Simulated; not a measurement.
# GeSe2 (I-42d): band structure with PBE0

Aim: the band structure of GeSe2 with PBE0.

All numbers are computed with an electronic-structure code; they aren't measurements. Logs are shortened: lines on timing, memory, paths and dates and some standing lists are left out, and cuts for length are marked.

## Step 1: Starting point

The structure is tetragonal, space group I-42d (No. 122). Conventional cell: a = 5.937 Å, b = 5.937 Å, c = 9.571 Å, α = 90.00°, β = 90.00°, γ = 90.00°. Se (site symmetry 2) is surrounded by 2 Ge at 2.37 Å. Ge (site symmetry -4) is surrounded by 4 Se at 2.37 Å.

The cell comes from a database or a generator and needn't be the stable form of this composition.

## Step 2: Band structure, PBE0

Contents of input:

```
crystal:
  lattice:
    - [-2.9683150457, 2.9683150457, 4.7856540259]
    - [2.9683150457, -2.9683150457, 4.7856540259]
    - [2.9683150457, 2.9683150457, -4.7856540259]
  atoms:
    - { symbol: Se, position: [0.11295678, 0.125, 0.48795678] }
    - { symbol: Se, position: [0.875, 0.36295678, 0.98795678] }
    - { symbol: Se, position: [0.375, 0.88704322, 0.01204322] }
    - { symbol: Se, position: [0.63704322, 0.625, 0.51204322] }
    - { symbol: Ge, position: [0.0, 0.0, 0.0] }
    - { symbol: Ge, position: [0.75, 0.25, 0.5] }
hamiltonian:
  xc: pbe0
  pseudopotentials: { kind: paw }
kpoints:
  mp_grid: { grid: [4, 4, 4] }
  band_path:
    path:
      - [[0.0, 0.0, 0.0], [0.0, 0.0, 0.5], [-0.1923567338, 0.1923567338, 0.5], [-0.3461783669, 0.3461783669, 0.3461783669], [0.0, 0.0, 0.0], [0.5, 0.5, -0.5], [0.3461783669, 0.6538216331, -0.3461783669], [0.0, 0.5, 0.0], [0.25, 0.25, 0.25], [0.5, 0.5, -0.1923567338], [0.5, 0.5, -0.5]]
      - [[0.0, 0.0, 0.5], [0.25, 0.25, 0.25]]
    npoints: 4
scf:
  occupations: { method: fermi_dirac, width: 0.05 }
  n_extra_bands: 15
output:
  forces: true
  stress: true
  eigenvalues: true
  fatbands: false
  write_density: true
  write_potential: true
  elf: true
  volumetric_format: npy
```

Potentials or basis: built-in PAW.

What it wrote:

```text
Warning: output.stress: scf.convergence.dr2_threshold = 1e-7 eV (the SCF's general default) is looser than the 6e-10 eV advised for a printed stress (1e-10 eV for each atom of the cell: 6). What an SCF threshold leaves in a stress goes as its square root, and in the free energy as the threshold itself, and one threshold admits the most on a small cell: of the crystals measured, under no hybrid functional and no lock of the moments, on runs that ended without the residual-converged pass, on stresses that held no estimate of that error, the worst erred by over 100 MPa in a component at 1e-7 eV an atom and by under 5 at 1e-10. Set scf.convergence.dr2_threshold to 6e-10 eV or tighter. The threshold is an SCF's pass mark: one that does not reach it within its budget of iterations ends unconverged, or closes short of it on a stop that the run arms, and scf.convergence.dr2_threshold's page says what that costs each kind of run
Warning: output.stress: scf.exx.energy_threshold = 1e-6 eV is looser than the 6e-8 eV advised for a stress under a hybrid functional (1e-8 eV for each atom of the cell: 6). Every SCF of the exchange loop can meet its threshold on dr2 while the loop round them stops early: no threshold on dr2 bounds what that leaves in the stress. Set scf.exx.energy_threshold to 6e-8 eV or tighter. The threshold is the loop's pass mark: a loop that does not reach it within its budget of cycles ends unconverged, and scf.exx.energy_threshold's page has the law
scf.n_extra_bands = 15 over 46 filled bands (N_el = 92.0): the run solves 61 bands
GPUs: using 1 of 1 available (devices: 1).
Engine: dft, x86_64-unknown-linux-gnu
Pseudopotentials: kind: paw
Pseudopotential: Se, paw, valence charge 16, recommended cutoff 420 eV (normal), Se.paw
Pseudopotential: Ge, paw, valence charge 14, recommended cutoff 420 eV (normal), Ge.paw
Functional definition: PBE0
  parameter a = 0.25
  parameter kappa = 0.804
  parameter beta = 0.06672455060314922
  exchange = (1 - a)*pbe_x(kappa = kappa, mu = beta*pi^2/3) + a*exact_x
  correlation = pbe_c(beta = beta)
device memory: the entry about to start is reckoned to put 2.9 GiB on a device that reports 53.6 GiB free (of which the cap on the GPU budget leaves the run 18.0 GiB)
GPU FFT provider: cuFFT
GPU libraries: cuBLAS 13.8.2, cuFFT 12.4.0, cuSOLVER 12.3.4
Crystal: 6 atoms, lattice volume = 168.664 Å³
Basis set: ecut = 420 eV, 3283 PW (Γ), exchange–correlation on 90×90×90 points (8 copies of the dense FFT grid, shifted against one another)
Bands: 61, of which v1, the nominal top of the filled ones, is band 46 counted from 1 (45 counted from 0)
Symmetry: 8 space group operations
Space group: I-42d (ITA 122), of the structure as read, at distance tolerance 5.5e-5 Å
k-points: 13 of 64 (time reversal used)
Non-local potential: Se, projectors of the file, l = 0: 2, l = 1: 2, l = 2: 3, l = 3: 1
Non-local potential: Ge, projectors of the file, l = 0: 2, l = 1: 2, l = 2: 3, l = 3: 1
PAW form: soft (Blöchl's): semilocal exchange-correlation on the pseudo side does not see the compensation charge
PAW frozen core: Se, regenerated for the run's functional, and the local potential with it (the file was generated under x = pbe(κ = 0.804, μ = 0.2195149727645171), c = pbe(β = 0.06672455060314922))
PAW frozen core: Ge, regenerated for the run's functional, and the local potential with it (the file was generated under x = pbe(κ = 0.804, μ = 0.2195149727645171), c = pbe(β = 0.06672455060314922))
PAW one-centre angular grid: Se, 590 points (default); XC on 64 Gauss nodes
PAW one-centre angular grid: Ge, 590 points (default); XC on 64 Gauss nodes
Initial density: superposition of atomic densities (neutral atoms: chi_scale 0, normalization atom), corrected by the library's trained network
Initial wavefunctions: pseudopotential atomic-orbital guess
GPU buffer pool allocated for 91125 grid points (all kernels)
GPU transforms: local potential and band sums: pruned to the plane-wave sphere, on 45×45×45
Functional: x = pbe(κ = 0.804, μ = 0.2195149727645171), c = pbe(β = 0.06672455060314922), warm-up for x = 0.75 pbe(κ = 0.804, μ = 0.2195149727645171) + 0.25 exact, c = pbe(β = 0.06672455060314922)
SCF iter   1: F=—  HF=-30467.786530 eV  |F-HF|=—  |Δ(HF+E_count)|=         —  Δρ=1.17e-3  dr2=2.26e-3  ethr=1.77e-3  ⟨swp⟩=8.2  Hψ=3240  notcnv=0
preconditioner: auto → none  [insulator: Δε(μ)=1.663 eV  Ē_g=11.637 eV  σ=0.050 eV  W_gap=1.00  n_scr=50 (ndim 8)  ℏωp=16.2 eV  f_vac=0.147  D(μ)=0.00/eV (n_scr^D=0)]
SCF iter   2: F=—  HF=-30467.787134 eV  |F-HF|=—  |Δ(HF+E_count)|=   6.04e-4  Δρ=4.95e-4  dr2=4.25e-4  ethr=2.45e-6  ⟨swp⟩=4.8  Hψ=2441  notcnv=0  defer=2
SCF iter   3: F=-30467.787424 eV  HF=-30467.787326 eV  |F-HF|=9.86e-5  |Δ(HF+E_count)|=   1.91e-4  Δρ=2.54e-4  dr2=7.13e-5  ethr=4.61e-7  ⟨swp⟩=3.2  Hψ=1553  notcnv=0  defer=1
SCF 1 stopped early in 3 iterations: F = -30467.787424 eV  dr2 = 7.13e-5
[... 32 lines left out ...]
SCF iter   3: F=—  HF=-30475.283352 eV  |F-HF|=—  |Δ(HF+E_count)|=   3.69e-6  Δρ=9.88e-6  dr2=1.18e-7  ethr=3.46e-10  ⟨swp⟩=4.7  Hψ=2172  notcnv=0  defer=6
SCF iter   4: F=—  HF=-30475.283352 eV  |F-HF|=—  |Δ(HF+E_count)|=   1.16e-7  Δρ=3.78e-6  dr2=2.62e-8  ethr=1.04e-10  ⟨swp⟩=4.5  Hψ=2010  notcnv=0  defer=5
SCF iter   5: F=—  HF=-30475.283352 eV  |F-HF|=—  |Δ(HF+E_count)|=   5.77e-8  Δρ=1.32e-6  dr2=3.50e-9  ethr=2.10e-11  ⟨swp⟩=3.2  Hψ=2097  notcnv=0  defer=1
SCF iter   6: F=—  HF=-30475.283352 eV  |F-HF|=—  |Δ(HF+E_count)|=   5.78e-9  Δρ=2.36e-7  dr2=1.55e-9  ethr=2.08e-12  ⟨swp⟩=4.0  Hψ=2170  notcnv=0
SCF iter   7: F=-30475.283352 eV  HF=-30475.283352 eV  |F-HF|=1.18e-9  |Δ(HF+E_count)|=   6.81e-9  Δρ=5.04e-7  dr2=8.66e-10  ethr=1.42e-12 (applied; sched 1.00e-12)  ⟨swp⟩=3.9  Hψ=1752  notcnv=0
SCF 3 converged in 7 iterations: F = -30475.283352 eV  dr2 = 8.66e-10
  Residual-converged pass: ⟨swp⟩=2.2  Hψ=1353  notcnv=0  max |occ|·‖R‖ = 7.6e-7 eV (tolerance 7.7e-7 eV)  dr2=8.62e-10  dr2_onsite=6.40e-10  max |Δocc| = 3.1e-25
hybrid outer 2: dexx = +5.209e-6 eV, tail = 1.96e-7 eV, Δε = 2.21e-3 eV (about 1.03e-4 eV left of the loop's levels), ΔF = 1.21e-2 eV/Å (tail 2.53e-3)
GPU FFT provider: cuFFT
GPU libraries: cuBLAS 13.8.2, cuFFT 12.4.0, cuSOLVER 12.3.4
GPU buffer pool allocated for 91125 grid points (all kernels)
GPU transforms: local potential and band sums: pruned to the plane-wave sphere, on 45×45×45
Exchange kernel: α = 0.2500, full range, Wigner–Seitz truncation, v(0) = 16927.4860 eV·Å³, q-mesh 4×4×4, nearest image of the exchange supercell L = 23.75 Å, pair-density grid 24×24×24, without the augmentation charges, whose exchange is taken in its separable form by FFT convolution over the k-point mesh (sized by the pseudopotential files, 36×36×36 at the most), smooth part of the exact exchange by density-matrix convolution in up to 4.79 GiB of GPU memory as planned if the GPU has room (build and FFT work areas not counted)
Frozen-core exchange: fock
SCF iter   1: F=—  HF=-30475.283353 eV  |F-HF|=—  |Δ(HF+E_count)|=         —  Δρ=1.48e-6  dr2=3.31e-9  ethr=1.06e-9  ⟨swp⟩=8.2  Hψ=1763  notcnv=0
SCF iter   2: F=-30475.283353 eV  HF=-30475.283353 eV  |F-HF|=4.37e-11  |Δ(HF+E_count)|=   1.58e-9  Δρ=3.71e-7  dr2=1.65e-10  ethr=3.43e-12  ⟨swp⟩=4.0  Hψ=2440  notcnv=0
SCF 4 converged in 2 iterations: F = -30475.283353 eV  dr2 = 1.65e-10
  Residual-converged pass: ⟨swp⟩=2.0  Hψ=967  notcnv=0  max |occ|·‖R‖ = 1.2e-6 eV (tolerance 1.3e-6 eV)  dr2=1.66e-10  dr2_onsite=1.50e-10  max |Δocc| = 4.4e-25
hybrid outer 3: dexx = +1.032e-9 eV, tail = 6.61e-10 eV, Δε = 5.87e-5 eV (about 9.19e-6 eV left of the loop's levels), ΔF = 4.60e-4 eV/Å (tail 2.27e-4)
device memory: the entry about to start is reckoned to put 1.6 GiB on a device that reports 78.0 GiB free (of which the cap on the GPU budget leaves the run 18.0 GiB)
NSCF: frozen V_eff on 46 k-points
hybrid SCF converged: 3 outer / 16 inner (+3 warm-up), last move |dexx| = 1.03e-9 eV, tail = 6.61e-10 eV
Stability not checked: this state was not tested for a lower state beside it, because the functional holds exact exchange (a hybrid, or Hartree-Fock), whose exchange loop this test does not read (fock_operator; see scf.lower_state_search)
Free energy (F): -30475.283353 eV
Frozen-core exchange: fock
Harris-Foulkes:  -30475.283353 eV  (|F-HF|=4.37e-11)
Internal energy: -30475.283353 eV  (E = F + TS)
E sigma→0 (E₀):  -30475.283353 eV
Fermi energy:    6.197244 eV
--- Per-component energies (eV) ---
  E_band       = -2350.907630
  E_kinetic    = 688.506483
  E_local      = -16419.519452  (includes V_loc(G=0)·N_el)
  E_nonlocal   = -1541.276759
  E_hartree    = 7754.153179
  E_xc         = -434.941210
  E_vxc        = -400.136509  (∫ρ·V_xc dr)
  E_exx        = -420.102239  (= α·E_x^exact, valence–valence)
  E_paw        = -11399.776697  (= ΣΔE_a)
  E_vpaw       = 653.418903  (= ΣTr[D̂ρ^β])
  E_aug_tail   = -0.001729  (compensation charges beyond the density's cutoff)
  E_ewald      = -8697.136150
  E_core_change = -5.188778  (= ΣΔE_core)
  E_smearing   = -0.000000  (= −TS)
  E_closure    = -0.000000  (closes the sum)
  Σ components = -30475.283353   (vs F -30475.283353, Δ=3.64e-12)
--- Forces (eV/Å), atoms counted from 1 ---
  atom   1  Se     0.00000000    -0.10898651     0.00000000
  atom   2  Se    -0.10898651     0.00000000     0.00000000
  atom   3  Se     0.10898651     0.00000000    -0.00000000
  atom   4  Se     0.00000000     0.10898651    -0.00000000
  atom   5  Ge    -0.00000000     0.00000000    -0.00000000
  atom   6  Ge     0.00000000     0.00000000    -0.00000000
  max |Σ_I F_I| component: 7.63e-17 eV/Å
--- Stress (GPa, compression-positive) ---
       -0.239893       0.000000      -0.000000
        0.000000      -0.239893       0.000000
       -0.000000       0.000000      -0.054991
  P = ⅓ Tr σ = -0.1783 GPa (-1.783 kbar)
--- Band table (eV; the first three rows and the last of 13) ---
  k-point 0: bands = ["-46.2135", "-46.2135", "-46.2134", "-46.2134", "-46.2109", "-46.2107", "-46.2107", "-46.2106", "-46.0593", "-46.0592", "-46.0592", "-46.0591", "-46.0020", "-46.0020", "-46.0020", "-46.0019", "-45.9720", "-45.9720", "-45.9720", "-45.9719", "-23.2665", "-23.2559", "-23.2559", "-23.2550", "-23.2431", "-23.2431", "-23.2212", "-23.2170", "-23.2134", "-23.2094", "-10.8689", "-8.7249", "-8.7249", "-8.2965", "-5.1708", "-1.6621", "-0.2185", "-0.2185", "0.6494", "1.0688", "2.5100", "2.6093", "2.6093", "4.2155", "4.2155", "4.5941", "7.9941", "8.7121", "8.7490", "10.8107", "10.8107", "11.3550", "13.0854", "13.2687", "13.2687", "14.3196", "14.8978", "15.3384", "15.8717", "15.8717", "16.0461"]
  k-point 1: bands = ["-46.2135", "-46.2135", "-46.2134", "-46.2134", "-46.2109", "-46.2107", "-46.2107", "-46.2106", "-46.0593", "-46.0592", "-46.0592", "-46.0591", "-46.0020", "-46.0020", "-46.0020", "-46.0019", "-45.9720", "-45.9720", "-45.9719", "-45.9719", "-23.2656", "-23.2594", "-23.2539", "-23.2516", "-23.2449", "-23.2445", "-23.2206", "-23.2176", "-23.2126", "-23.2098", "-10.5795", "-9.1144", "-8.7994", "-8.4566", "-4.6794", "-2.4034", "0.0592", "0.4441", "0.8032", "1.1426", "2.5214", "2.8126", "3.0255", "3.6124", "3.9305", "4.0289", "8.5894", "8.7418", "9.7752", "10.5609", "11.1070", "11.2218", "11.9228", "12.8442", "13.4639", "14.3474", "14.6314", "14.9167", "15.5073", "15.8038", "15.9833"]
  k-point 2: bands = ["-46.2135", "-46.2135", "-46.2134", "-46.2134", "-46.2108", "-46.2108", "-46.2107", "-46.2107", "-46.0593", "-46.0593", "-46.0592", "-46.0592", "-46.0020", "-46.0020", "-46.0020", "-46.0020", "-45.9720", "-45.9720", "-45.9719", "-45.9719", "-23.2630", "-23.2630", "-23.2496", "-23.2496", "-23.2476", "-23.2476", "-23.2191", "-23.2191", "-23.2110", "-23.2110", "-9.8666", "-9.8666", "-8.7624", "-8.7624", "-3.6109", "-3.6109", "0.4887", "0.4887", "1.2428", "1.2428", "2.4298", "2.4298", "3.5992", "3.5992", "4.2276", "4.2276", "8.1227", "8.1227", "10.0495", "10.0495", "10.8082", "10.8082", "12.4125", "12.4125", "13.9518", "13.9518", "14.6250", "14.6250", "15.3368", "15.3368", "16.5451"]
  k-point 12: bands = ["-46.2135", "-46.2135", "-46.2134", "-46.2134", "-46.2108", "-46.2108", "-46.2107", "-46.2107", "-46.0592", "-46.0592", "-46.0592", "-46.0592", "-46.0020", "-46.0020", "-46.0020", "-46.0020", "-45.9720", "-45.9720", "-45.9720", "-45.9720", "-23.2607", "-23.2607", "-23.2571", "-23.2571", "-23.2417", "-23.2417", "-23.2194", "-23.2194", "-23.2113", "-23.2113", "-9.8780", "-9.8780", "-8.7945", "-8.7945", "-3.4705", "-3.4705", "0.6330", "0.6330", "2.2147", "2.2147", "2.3799", "2.3799", "2.4395", "2.4395", "4.0170", "4.0170", "7.8274", "7.8274", "9.1178", "9.1178", "10.9456", "10.9456", "12.9317", "12.9317", "13.3212", "13.3212", "15.0117", "15.0117", "16.3540", "16.3540", "17.4245"]
```

It took 2.7 min on 1 × NVIDIA H100 80GB HBM3 with 2 threads of AMD EPYC 7R13 (Zen 3), shared host; peak memory 2.8 GiB.

What came out:

| Item | Value |
| --- | --- |
| Free energy | -30475.2834 eV |
| Pressure | -0.2 GPa |
| Largest force | 0.109 eV/Å |
| Band gap on the k mesh | 3.23 eV, indirect (least direct gap 3.40 eV) |
| Band gap along the path | 3.23 eV, indirect (least direct gap 3.40 eV) |

Forces in eV/Å, atoms in the order of the input:
```
Se   0.000 -0.109  0.000
Se  -0.109  0.000  0.000
Se   0.109  0.000  0.000
Se   0.000  0.109  0.000
Ge   0.000  0.000  0.000
Ge   0.000  0.000  0.000
```

Levels at the corners of the path, in eV from the valence-band top:
```csv
point,band 43,band 44,band 45,band 46,band 47,band 48,band 49,band 50
Γ,-1.98,-0.38,-0.38,0.00,3.40,4.12,4.15,6.22
X,-0.99,-0.99,-0.37,-0.37,3.53,3.53,5.46,5.46
Y,-1.15,-1.15,-0.47,-0.47,3.67,3.67,5.54,5.54
S,-1.74,-0.94,-0.92,-0.24,3.46,3.82,4.67,5.60
Γ,-1.98,-0.38,-0.38,0.00,3.40,4.12,4.15,6.22
Z,-2.15,-2.15,-0.58,-0.58,3.23,3.23,4.52,4.52
S1,-1.74,-0.94,-0.92,-0.24,3.46,3.82,4.67,5.60
N,-1.25,-1.07,-0.70,-0.42,3.93,4.15,5.54,5.83
P,-0.74,-0.74,-0.73,-0.73,3.69,3.69,5.33,5.33
Y1,-1.15,-1.15,-0.47,-0.47,3.67,3.67,5.54,5.54
Z,-2.15,-2.15,-0.58,-0.58,3.23,3.23,4.52,4.52
X,-0.99,-0.99,-0.37,-0.37,3.53,3.53,5.46,5.46
P,-0.74,-0.74,-0.73,-0.73,3.69,3.69,5.33,5.33
```

Caveat: the PAW data sets come from PBE, with cores solved anew for the run's functional, which leaves a small shift of forces and pressure; the thresholds are loose for stress.
